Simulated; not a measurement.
# NdSb (Fm-3m): band structure with PBEsol

Aim: the band structure of NdSb with PBEsol.

Program: an electronic-structure code. These are calculated values, not measurements. Logs are shortened: lines on timing, memory, paths and dates and some standing lists are left out, and cuts for length are marked.

### 1 The crystal as given

The structure is cubic, space group Fm-3m (No. 225). Conventional cell: a = 6.338 Å, b = 6.338 Å, c = 6.338 Å, α = 90.00°, β = 90.00°, γ = 90.00°. Nd (site symmetry m-3m) is surrounded by 6 Sb at 3.17 Å. Sb (site symmetry m-3m) is surrounded by 6 Nd at 3.17 Å.

### 2 Band structure, PBEsol, collinear spin, ferromagnetic start

Input file input.yaml:

```yaml
crystal:
  lattice:
    - [0.0, 3.169, 3.169]
    - [3.169, 0.0, 3.169]
    - [3.169, 3.169, 0.0]
  atoms:
    - { symbol: Nd, position: [0.0, 0.0, 0.0], spin: 3.0 }
    - { symbol: Sb, position: [0.5, 0.5, 0.5] }
hamiltonian:
  xc: pbesol
  pseudopotentials: { kind: paw }
magnetization:
  spin_polarized: true
kpoints:
  mp_grid: { grid: [7, 7, 7] }
  band_path:
    path:
      - [[0.0, 0.0, 0.0], [0.5, 0.0, 0.5], [0.5, 0.25, 0.75], [0.375, 0.375, 0.75], [0.0, 0.0, 0.0], [0.5, 0.5, 0.5], [0.625, 0.25, 0.625], [0.5, 0.25, 0.75], [0.5, 0.5, 0.5], [0.375, 0.375, 0.75]]
      - [[0.625, 0.25, 0.625], [0.5, 0.0, 0.5]]
    npoints: 14
scf:
  occupations: { method: fermi_dirac, width: 0.05 }
  n_extra_bands: 6
output:
  forces: true
  stress: true
  eigenvalues: true
  fatbands: true
```

Potentials or basis: built-in PAW.

Launch:

```
> dft run input.yaml --threads 2 --pin off --max-ram 5632MiB --backend cpu --events-out ev --progress --plain --runs-dir out
```

Output:

```text
Warning: where this run starts from atoms, the 4f shell of Nd (site 0, from 0) starts with a moment of 3.13 μB, by Hund's first rule and in the place of the 3.00 μB that the deck gives it, the electrons of either spin spread evenly over its orbitals. The first iterations hold it so, then one of them chooses the order of the orbitals in the run's own bands; that SCF has its whole band count from the start. To start from spheres of the given moment, with no order chosen, type scf.initial_density.shell_occupations: []
Warning: RAYON_NUM_THREADS=2 ignored (pool sized by the plan → 2); use --threads N
Nd: projections on atomic orbitals take those of the free atom [Kr 4d10] 4f4 5s2 5p6 5d0 6s2, of charge +0.00 (hamiltonian.pseudopotentials.projection_atoms); the dataset's partial waves leave at most 1.1e-3 of an orbital's norm unspanned inside its sphere
scf.n_extra_bands = 6 over 15 filled bands (N_el = 29.0): the run solves 21 bands
Engine: dft, aarch64-unknown-linux-gnu
Pseudopotentials: kind: paw
Pseudopotential: Nd, paw, valence charge 14, recommended cutoff 420 eV (normal), Nd.paw
Pseudopotential: Sb, paw, valence charge 15, recommended cutoff 420 eV (normal), Sb.paw
Functional definition: PBEsol
  exchange = pbesol_x
  correlation = pbesol_c
Crystal: 2 atoms, lattice volume = 63.650 Å³
Basis set: ecut = 420 eV, 1243 PW (Γ), exchange–correlation on 60×60×60 points (8 copies of the dense FFT grid, shifted against one another)
Bands: 21, of which v1, the nominal top of the filled ones, is band 15 counted from 1 (14 counted from 0)
Symmetry: 48 space group operations
Space group: Fm-3m (ITA 225), of the structure as read, at distance tolerance 4.0e-5 Å
Magnetic group: BNS 225.116 (UNI 1618), of the structure as read, at distance tolerance 4.0e-5 Å
k-points: 20 of 343
Non-local potential: Nd, projectors of the file, l = 0: 3, l = 1: 2, l = 2: 2, l = 3: 3
Non-local potential: Sb, projectors of the file, l = 0: 2, l = 1: 2, l = 2: 2, l = 3: 2
PAW form: soft (Blöchl's): semilocal exchange-correlation on the pseudo side does not see the compensation charge
PAW frozen core: Nd, regenerated for the run's functional, and the local potential with it (the file was generated under x = pbe(κ = 0.804, μ = 0.2195149727645171), c = pbe(β = 0.06672455060314922))
PAW frozen core: Sb, regenerated for the run's functional, and the local potential with it (the file was generated under x = pbe(κ = 0.804, μ = 0.2195149727645171), c = pbe(β = 0.06672455060314922))
PAW one-centre angular grid: Nd, 590 points (default); XC on 64 Gauss nodes
PAW one-centre angular grid: Sb, 590 points (default); XC on 64 Gauss nodes
Initial density: superposition of atomic densities (chi_scale 0.1, normalization cell, long waves kept (reshape's long-wave potential 0.00 eV rms))
Initial wavefunctions: pseudopotential atomic-orbital guess
Functional: x = pbesol(κ = 0.804, μ = 0.12345679012345678), c = pbesol(β = 0.046)
SCF iter   1: F=—  HF=-13650.897474 eV  |F-HF|=—  |Δ(HF+E_count)|=         —  Δρ=5.25e-2 (↑5.25e-2 ↓4.13e-2)  dr2=2.27e0  dr2_m=1.04e0  M=3.214 μB ∫|m|=3.355 μB  β_m=0.30  ethr=3.10e-3  ⟨swp⟩=5.9  Hψ=3570  notcnv=0
preconditioner: auto → Kerker (q_TF=auto, 2.393 Å⁻¹)  [metal: Δε(μ)=0.018 eV  Ē_g=14.792 eV  σ=0.050 eV  W_gap=0.09  n_scr=14 (ndim 8)  ℏωp=24.2 eV  f_vac=0.000  D(μ)=2.34/eV (n_scr^D=14)]
spin=Collinear: Kerker preconditioning applied to the charge; magnetization (m = ρ↑ − ρ↓) channel mixes plain (no charge-response kernel on spin).
SCF iter   2: F=—  HF=-13647.776706 eV  |F-HF|=—  |Δ(HF+E_count)|=    3.12e0  Δρ=3.51e-2 (↑3.51e-2 ↓2.82e-2)  dr2=1.02e0  dr2_m=4.76e-1  M=3.165 μB ∫|m|=3.346 μB  β_m=0.57  ethr=3.10e-3  ⟨swp⟩=3.1  Hψ=1858  notcnv=0
SCF iter   3: F=—  HF=-13645.683791 eV  |F-HF|=—  |Δ(HF+E_count)|=    2.09e0  Δρ=6.11e-3 (↑6.11e-3 ↓3.89e-3)  dr2=5.43e-2  dr2_m=7.20e-3  M=3.116 μB ∫|m|=3.382 μB  β_m=0.65  ethr=3.10e-3  ⟨swp⟩=3.4  Hψ=2025  notcnv=0  defer=2
SCF iter   4: F=—  HF=-13645.590538 eV  |F-HF|=—  |Δ(HF+E_count)|=         —  Δρ=1.81e-3 (↑1.28e-3 ↓1.81e-3)  dr2=7.93e-3  dr2_m=2.83e-4  M=3.109 μB ∫|m|=3.401 μB  β_m=0.65  ethr=1.87e-4  ⟨swp⟩=3.5  Hψ=1934  notcnv=0  defer=18
Mixer restart at iter 4: flushing history
SCF iter   5: F=—  HF=-13645.587486 eV  |F-HF|=—  |Δ(HF+E_count)|=         —  Δρ=2.20e-2 (↑2.20e-2 ↓1.08e-3)  dr2=4.36e-2  dr2_m=7.06e-2  M=3.113 μB ∫|m|=3.368 μB  β_m=0.65  ethr=2.74e-5  ⟨swp⟩=2.0  Hψ=1063  notcnv=0  defer=18
[... 30 lines left out ...]
SCF iter   9: F=—  HF=-13645.795206 eV  |F-HF|=—  |Δ(HF+E_count)|=   1.44e-3  Δρ=2.09e-4 (↑2.09e-4 ↓1.48e-4)  dr2=9.10e-5  dr2_m=3.79e-6  M=3.093 μB ∫|m|=3.327 μB  β_m=0.77  ethr=3.98e-6  ⟨swp⟩=2.0  Hψ=1828  notcnv=0  defer=32
SCF iter  10: F=—  HF=-13645.795154 eV  |F-HF|=—  |Δ(HF+E_count)|=   5.17e-5  Δρ=2.87e-4 (↑2.87e-4 ↓8.56e-5)  dr2=8.76e-5  dr2_m=9.48e-6  M=3.092 μB ∫|m|=3.324 μB  β_m=0.88  ethr=3.14e-7  ⟨swp⟩=2.0  Hψ=1968  notcnv=0  defer=32
SCF iter  11: F=—  HF=-13645.795214 eV  |F-HF|=—  |Δ(HF+E_count)|=   6.04e-5  Δρ=1.23e-4 (↑1.23e-4 ↓3.22e-5)  dr2=1.27e-5  dr2_m=1.95e-6  M=3.092 μB ∫|m|=3.323 μB  β_m=0.94  ethr=3.02e-7  ⟨swp⟩=2.0  Hψ=1561  notcnv=0  defer=32
SCF iter  12: F=—  HF=-13645.795230 eV  |F-HF|=—  |Δ(HF+E_count)|=   1.52e-5  Δρ=5.57e-5 (↑5.57e-5 ↓7.18e-6)  dr2=9.75e-7  dr2_m=4.39e-7  M=3.092 μB ∫|m|=3.323 μB  β_m=0.97  ethr=4.38e-8  ⟨swp⟩=2.0  Hψ=1743  notcnv=0  defer=32
SCF iter  13: F=—  HF=-13647.443699 eV  |F-HF|=—  |Δ(HF+E_count)|=         —  Δρ=4.06e-2 (↑4.06e-2 ↓9.01e-4)  dr2=1.21e-1  dr2_m=2.43e-1  M=3.117 μB ∫|m|=3.357 μB  β_m=1.00  ethr=3.36e-9  ⟨swp⟩=2.1  Hψ=1793  notcnv=0  defer=32
Mixer restart at iter 13: flushing history
SCF iter  14: F=—  HF=-13645.763107 eV  |F-HF|=—  |Δ(HF+E_count)|=    1.68e0  Δρ=3.85e-3 (↑3.85e-3 ↓8.94e-4)  dr2=7.59e-3  dr2_m=1.78e-3  M=3.125 μB ∫|m|=3.386 μB  β_m=0.97  ethr=1.72e-4  ⟨swp⟩=3.3  Hψ=2255  notcnv=0  defer=32
SCF iter  15: F=—  HF=-13645.765491 eV  |F-HF|=—  |Δ(HF+E_count)|=   2.38e-3  Δρ=1.68e-3 (↑1.68e-3 ↓4.25e-4)  dr2=1.40e-3  dr2_m=4.40e-4  M=3.117 μB ∫|m|=3.380 μB  β_m=0.80  ethr=2.62e-5  ⟨swp⟩=3.0  Hψ=2338  notcnv=0  defer=37
SCF iter  16: F=—  HF=-13645.764180 eV  |F-HF|=—  |Δ(HF+E_count)|=   1.31e-3  Δρ=4.61e-4 (↑4.61e-4 ↓1.64e-4)  dr2=1.18e-4  dr2_m=2.03e-5  M=3.120 μB ∫|m|=3.385 μB  β_m=0.90  ethr=4.83e-6  ⟨swp⟩=2.1  Hψ=2033  notcnv=0  defer=37
SCF iter  17: F=—  HF=-13645.764363 eV  |F-HF|=—  |Δ(HF+E_count)|=         —  Δρ=2.24e-4 (↑2.24e-4 ↓3.63e-5)  dr2=7.20e-6  dr2_m=6.82e-6  M=3.119 μB ∫|m|=3.386 μB  ethr=4.08e-7  ⟨swp⟩=2.0  Hψ=1760  notcnv=0  defer=37
Mixer restart at iter 17: flushing history
SCF iter  18: F=—  HF=-13645.795238 eV  |F-HF|=—  |Δ(HF+E_count)|=         —  Δρ=3.12e-5 (↑3.12e-5 ↓7.01e-6)  dr2=1.94e-7  dr2_m=1.38e-7  M=3.092 μB ∫|m|=3.323 μB  β_m=0.90  ethr=3.36e-9  ⟨swp⟩=5.5  Hψ=3530  notcnv=0  defer=26
SCF iter  19: F=—  HF=-13645.795239 eV  |F-HF|=—  |Δ(HF+E_count)|=   7.43e-7  Δρ=2.46e-5 (↑2.46e-5 ↓2.75e-6)  dr2=7.26e-8  dr2_m=8.66e-8  M=3.092 μB ∫|m|=3.323 μB  β_m=0.72  ethr=6.69e-10  ⟨swp⟩=2.1  Hψ=1981  notcnv=0  defer=25
SCF iter  20: F=—  HF=-13645.795239 eV  |F-HF|=—  |Δ(HF+E_count)|=   7.81e-7  Δρ=2.03e-5 (↑2.03e-5 ↓1.27e-6)  dr2=3.77e-8  dr2_m=5.93e-8  M=3.092 μB ∫|m|=3.323 μB  β_m=0.13  ethr=2.50e-10  ⟨swp⟩=2.2  Hψ=1558  notcnv=0  defer=26
SCF iter  21: F=—  HF=-13645.795240 eV  |F-HF|=—  |Δ(HF+E_count)|=   3.47e-7  Δρ=1.81e-5 (↑1.81e-5 ↓7.71e-7)  dr2=2.97e-8  dr2_m=4.74e-8  M=3.092 μB ∫|m|=3.323 μB  β_m=0.25  ethr=1.30e-10  ⟨swp⟩=2.2  Hψ=1354  notcnv=0  defer=26
SCF iter  22: F=—  HF=-13645.795241 eV  |F-HF|=—  |Δ(HF+E_count)|=   8.12e-7  Δρ=1.20e-5 (↑1.20e-5 ↓6.72e-7)  dr2=1.45e-8  dr2_m=2.07e-8  M=3.092 μB ∫|m|=3.323 μB  β_m=0.62  ethr=1.02e-10  ⟨swp⟩=2.0  Hψ=1788  notcnv=0  defer=26
SCF iter  23: F=—  HF=-13645.795241 eV  |F-HF|=—  |Δ(HF+E_count)|=   6.17e-7  Δρ=1.61e-6 (↑1.61e-6 ↓8.10e-7)  dr2=4.18e-9  dr2_m=2.18e-10  M=3.092 μB ∫|m|=3.323 μB  β_m=0.81  ethr=4.99e-11  ⟨swp⟩=3.0  Hψ=2000  notcnv=0  defer=26
SCF iter  24: F=-13645.795241 eV  HF=-13645.795241 eV  |F-HF|=5.73e-9  |Δ(HF+E_count)|=   2.57e-9  Δρ=2.40e-6 (↑2.40e-6 ↓4.95e-7)  dr2=6.43e-9  dr2_m=5.98e-10  M=3.092 μB ∫|m|=3.323 μB  ethr=1.44e-11  ⟨swp⟩=3.4  Hψ=3676  notcnv=0
SCF 2 converged in 24 iterations: F = -13645.795241 eV  dr2 = 6.43e-9
NSCF: frozen V_eff on 142 k-points
SCF converged after 24 iterations
Magnetization: 3.0916 μB (16.0458 up, 12.9542 down)
Absolute magnetization: 3.3238 μB (∫|ρ↑−ρ↓|, with the PAW one-centre terms)
Spin contamination: 0.0699 ħ² per cell (⟨S²⟩ above its minimum at these occupations)
Per-site moments (μB) at R_I (Å): [(3.1516262224724523, 1.3072124999999999), (-0.09296985879246154, 1.3072124999999999)]
Free energy (F): -13645.795241 eV
Harris-Foulkes:  -13645.795241 eV  (|F-HF|=5.73e-9)
Internal energy: -13645.773429 eV  (E = F + TS)
E sigma→0 (E₀):  -13645.784335 eV
Entropy (-TS):   -0.021812 eV (-10.906 meV/atom)
Fermi energy:    10.235804 eV
--- Per-component energies (eV) ---
  E_band       = -183.695714
  E_kinetic    = 567.509637
  E_local      = -2388.712022  (includes V_loc(G=0)·N_el)
  E_nonlocal   = 416.227981
  E_hartree    = 1042.639664
  E_xc         = -360.432999
  E_vxc        = -338.601673  (∫ρ·V_xc dr)
  E_paw        = -10211.089306  (= ΣΔE_a)
  E_vpaw       = -525.401314  (= ΣTr[D̂ρ^β])
  E_aug_tail   = -0.000002  (compensation charges beyond the density's cutoff)
  E_ewald      = -2712.616421
  E_core_change = 0.700039  (= ΣΔE_core)
  E_smearing   = -0.021812  (= −TS)
  E_closure    = -0.000000  (closes the sum)
  Σ components = -13645.795241   (vs F -13645.795241, Δ=0.00e0)
--- Forces (eV/Å), atoms counted from 1 ---
  atom   1  Nd    -0.00000000     0.00000000     0.00000000
  atom   2  Sb     0.00000000    -0.00000000    -0.00000000
  max |Σ_I F_I| component: 7.77e-29 eV/Å
--- Stress (GPa, compression-positive) ---
       -0.671448      -0.000000       0.000000
       -0.000000      -0.671448       0.000000
        0.000000      -0.000000      -0.671448
  P = ⅓ Tr σ = -0.6714 GPa (-6.714 kbar)
--- Band table (eV; the first three rows and the last of 48) ---
  k-point 0 ↑: bands = ["-26.8802", "-17.2869", "-17.2869", "-17.2560", "-17.2560", "-17.2560", "-7.9810", "-7.9810", "-7.9810", "1.1562", "9.7127", "9.7127", "9.7127", "10.0483", "10.0483", "10.0483", "10.5014", "11.7359", "11.7359", "11.7359", "12.0990"]
  k-point 1 ↑: bands = ["-26.8782", "-17.2876", "-17.2876", "-17.2559", "-17.2556", "-17.2556", "-8.0283", "-7.9810", "-7.9810", "1.3758", "9.3450", "9.6180", "9.6180", "9.9406", "9.9640", "9.9640", "10.4846", "10.8398", "11.0079", "11.0079", "12.1099"]
  k-point 2 ↑: bands = ["-26.8736", "-17.2890", "-17.2890", "-17.2556", "-17.2547", "-17.2547", "-8.1311", "-7.9808", "-7.9808", "1.9311", "8.0500", "9.2195", "9.2195", "9.8406", "9.8406", "9.8871", "10.4135", "10.5469", "10.5469", "10.6133", "12.8198"]
  k-point 23 ↓: bands = ["-25.4526", "-17.3057", "-17.3006", "-17.2732", "-17.2720", "-17.2701", "-7.0780", "-7.0777", "-6.9849", "2.2160", "8.3340", "8.7984", "9.1245", "11.7755", "11.9299", "12.0140", "12.0320", "12.4583", "12.4777", "12.7331", "13.2799"]
```

Wall time 32 s (2 threads of Arm Neoverse N1, shared host); peak memory 0.44 GiB.

Results:

```yaml
Free_energy: -13645.7952 eV
Pressure: -0.7 GPa
Band_gap_on_the_k_mesh: none (metal or under the smearing width)
Net_moment: 3.09 μB per cell
Absolute_moment: 3.32 μB per cell
Site_moments: Nd +3.15; Sb -0.09 μB
```

Levels at the corners of the path, in eV from the Fermi level:
Spin up:
| point | band 12 | band 13 | band 14 | band 15 | band 16 | band 17 | band 18 | band 19 | band 20 | band 21 |
| --- | --- | --- | --- | --- | --- | --- | --- | --- | --- | --- |
| Γ | -0.52 | -0.52 | -0.19 | -0.19 | -0.19 | 0.27 | 1.50 | 1.50 | 1.50 | 1.86 |
| X | -0.84 | -0.68 | -0.44 | -0.23 | -0.09 | 0.09 | 0.17 | 0.40 | 0.71 | 0.89 |
| W | -1.49 | -1.48 | -0.44 | -0.43 | -0.25 | 0.14 | 0.17 | 0.23 | 0.40 | 2.98 |
| K | -1.62 | -1.03 | -0.44 | -0.41 | -0.21 | 0.16 | 0.18 | 0.28 | 0.40 | 1.71 |
| Γ | -0.52 | -0.52 | -0.19 | -0.19 | -0.19 | 0.27 | 1.50 | 1.50 | 1.50 | 1.86 |
| L | -1.43 | -1.43 | -0.44 | -0.44 | -0.36 | 0.15 | 0.20 | 0.20 | 0.38 | 3.56 |
| U | -1.62 | -1.03 | -0.44 | -0.41 | -0.21 | 0.16 | 0.18 | 0.28 | 0.40 | 1.71 |
| W | -1.49 | -1.48 | -0.44 | -0.43 | -0.25 | 0.14 | 0.17 | 0.23 | 0.40 | 2.98 |
| L | -1.43 | -1.43 | -0.44 | -0.44 | -0.36 | 0.15 | 0.20 | 0.20 | 0.38 | 3.56 |
| K | -1.62 | -1.03 | -0.44 | -0.41 | -0.21 | 0.16 | 0.18 | 0.28 | 0.40 | 1.71 |
| U | -1.62 | -1.03 | -0.44 | -0.41 | -0.21 | 0.16 | 0.18 | 0.28 | 0.40 | 1.71 |
| X | -0.84 | -0.68 | -0.44 | -0.23 | -0.09 | 0.09 | 0.17 | 0.40 | 0.71 | 0.89 |
Spin down:
| point | band 9 | band 10 | band 11 | band 12 | band 13 | band 14 | band 15 | band 16 | band 17 | band 18 |
| --- | --- | --- | --- | --- | --- | --- | --- | --- | --- | --- |
| Γ | -17.15 | -9.11 | 0.38 | 0.38 | 0.38 | 1.58 | 1.82 | 1.82 | 1.82 | 2.37 |
| X | -17.24 | -8.33 | -1.61 | -0.17 | -0.13 | 0.13 | 1.72 | 1.79 | 1.80 | 2.00 |
| W | -17.25 | -8.04 | -1.62 | -1.37 | -1.37 | 1.59 | 1.69 | 1.79 | 1.80 | 2.13 |
| K | -17.21 | -8.07 | -1.81 | -1.52 | -0.78 | 1.33 | 1.69 | 1.77 | 1.80 | 1.99 |
| Γ | -17.15 | -9.11 | 0.38 | 0.38 | 0.38 | 1.58 | 1.82 | 1.82 | 1.82 | 2.37 |
| L | -17.15 | -7.65 | -3.30 | -1.36 | -1.36 | 1.55 | 1.76 | 1.76 | 1.81 | 2.32 |
| U | -17.21 | -8.07 | -1.81 | -1.52 | -0.78 | 1.33 | 1.69 | 1.77 | 1.80 | 1.99 |
| W | -17.25 | -8.04 | -1.62 | -1.37 | -1.37 | 1.59 | 1.69 | 1.79 | 1.80 | 2.13 |
| L | -17.15 | -7.65 | -3.30 | -1.36 | -1.36 | 1.55 | 1.76 | 1.76 | 1.81 | 2.32 |
| K | -17.21 | -8.07 | -1.81 | -1.52 | -0.78 | 1.33 | 1.69 | 1.77 | 1.80 | 1.99 |
| U | -17.21 | -8.07 | -1.81 | -1.52 | -0.78 | 1.33 | 1.69 | 1.77 | 1.80 | 1.99 |
| X | -17.24 | -8.33 | -1.61 | -0.17 | -0.13 | 0.13 | 1.72 | 1.79 | 1.80 | 2.00 |

Caveat: the magnetic or orbital state may not be the lowest; spin-orbit coupling is left out, which moves the levels of the heavy elements; without U or exact exchange the f levels are misplaced, which can close gaps and shift moments and volumes; the PAW data sets come from PBE, with cores solved anew for the run's functional, which leaves a small shift of forces and pressure. The state reached can hang on the start; a lower one may exist.
